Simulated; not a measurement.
**RbNaO: where the heat goes in a short trajectory**

All numbers below come from DFT PBE, scalar-relativistic, plane waves, PAW. Settings: plane waves to 420 eV, k-mesh 2×2×2 (shifted by 0.5, 0.5, 0.5 steps), Fermi–Dirac smearing 0.02 eV. The mesh is coarse. No spin polarisation.

18 atoms start on the lattice sites below (V = 319.6 Å³, 1.00 times the source cell's; static pressure 2.27 GPa, largest force component 0.10 eV/Å) with velocities drawn for 200 K; Nosé–Hoover thermostat aiming at the same temperature, fixed cell, 44 steps of 1 fs.

```xyz
18
Lattice="-4.0502 4.0502 0.0000 0.0000 0.0000 -6.4940 -4.0502 -8.1003 0.0000" Properties=species:S:1:pos:R:3 pbc="T T T"
Rb   -2.0251   -4.0502   -2.3179
Rb   -2.0251    0.0000   -2.3179
Rb   -6.0753   -4.0502   -2.3179
Rb   -4.0502   -2.0251   -4.1760
Rb   -4.0502    2.0251   -4.1760
Rb   -4.0502   -6.0753   -4.1760
Na   -4.0502   -4.0502    0.0000
Na   -4.0502    0.0000    0.0000
Na    0.0000    0.0000    0.0000
Na   -2.0251   -2.0251    0.0000
Na   -2.0251    2.0251    0.0000
Na   -6.0753   -2.0251    0.0000
O    -4.0502   -2.0251   -1.2566
O    -4.0502    2.0251   -1.2566
O    -4.0502   -6.0753   -1.2566
O    -2.0251   -4.0502   -5.2374
O    -2.0251    0.0000   -5.2374
O    -6.0753   -4.0502   -5.2374
```

```csv
t (fs),T (K),kinetic energy (meV/atom),potential energy over the first frame (meV/atom),P with the kinetic part (GPa)
0.0,200,24.4,0.0,2.42
3.0,198,24.2,0.3,2.43
6.0,193,23.5,0.9,2.45
9.0,185,22.5,1.9,2.46
12.0,175,21.3,3.1,2.48
15.0,163,19.9,4.5,2.50
18.0,152,18.5,5.9,2.52
21.0,141,17.2,7.3,2.53
24.0,131,16.0,8.5,2.54
27.0,124,15.1,9.4,2.54
30.0,119,14.5,10.0,2.54
33.0,117,14.2,10.4,2.54
36.0,116,14.2,10.5,2.52
39.0,118,14.4,10.4,2.51
42.0,120,14.7,10.2,2.49
```

T counts 3N − 3 degrees of freedom. Means over every step of the second half, not only the rows shown: T = 122 K, kinetic energy 14.9 meV/atom, potential energy 9.8 meV/atom, P = 2.53 GPa.

Q: Does the potential energy follow equipartition for harmonic vibrations?

A: In a harmonic crystal each vibration holds as much potential as kinetic energy on average, here 14.9 meV/atom. The run has 9.8, a ratio of 0.66. The deficit can mean that slow modes haven't yet taken up their share, that the thermostat is still feeding kinetic energy, or that the atoms found a lower arrangement than the start. So short a run gives a rough mean. T is still well under the temperature that the thermostat aims for.

Q: Split the rise of pressure into the kinetic part and the rest. Can a thermal Grüneisen parameter be estimated?

A: The program counts the kinetic part as N k_B T/V = 0.09 GPa. The pressure lies 0.26 GPa over the static one in all, so the forces add 0.16 GPa. The potential energy lies far under its harmonic share, so slow or unstable modes may dominate and no γ is drawn.

Wall times with 18 atoms in the input: PBE single point, 2.8 s; PBE dynamics run, 56 s. They ran on 4 threads (processor not recorded). Launch command: `dft run input.yaml --threads 4 --pin off --max-ram 5120MiB --backend cpu --events-out ev --progress --plain --runs-dir out`. Each time covers all that its run computed. The program was a development build.
